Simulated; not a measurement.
# Zr$_{2}$O (Pn-3m), generalised stacking fault

These are results of an electronic-structure code, DFT r2SCAN, scalar-relativistic, plane waves, PAW, not measurements. Cutoff 500 eV, Γ-centred 10×10×5 k-points, Gaussian smearing of 0.15 eV. No spin polarisation. Energies are free energies at this smearing, counted from the undisturbed cell; pressure is positive in compression.

The undisturbed cell (relaxed at this level; with this scan's settings it stands at -0.1 GPa; it needn't be the usual structure):

```
Zr O
1.0
     0.00000   -4.84573    0.00000
     0.00000    0.00000   -4.84573
     9.69145    0.00000    0.00000
Zr O
8 4
Direct
  0.75000 0.25000 0.06250
  0.75000 0.25000 0.56250
  0.75000 0.75000 0.31250
  0.75000 0.75000 0.81250
  0.25000 0.75000 0.06250
  0.25000 0.75000 0.56250
  0.25000 0.25000 0.31250
  0.25000 0.25000 0.81250
  0.00000 0.00000 0.93750
  0.00000 0.00000 0.43750
  0.50000 0.50000 0.18750
  0.50000 0.50000 0.68750
```

The cut lies on the cell's a–b face, a (1 0 0) plane (indices in the standard cell, whose axes needn't be the Cartesian ones shown) of area 23.48 Å², between layers 1.21 Å apart. Vector c is tilted by f times 1·a − 1·b (length 6.853 Å) with the atoms' Cartesian places fixed: one unrelaxed fault a cell. The cell is metallic on the mesh throughout.

```tsv
f	γ (mJ/m²)	shear traction, the slope of γ along the slip (GPa)
0.0000	0	0.0
0.1667	?	?
0.3333	7952	-163.0
0.5000	30	0.0
```

**Question.** Give the withheld values.

**Answer.** γ (mJ/m²) at f = 0.1667: 8347; shear traction, the slope of γ along the slip (GPa) at f = 0.1667: 164.5.

Cost: 4 runs of about 22 core-minutes in all, on Arm Neoverse V2 (shared hosts).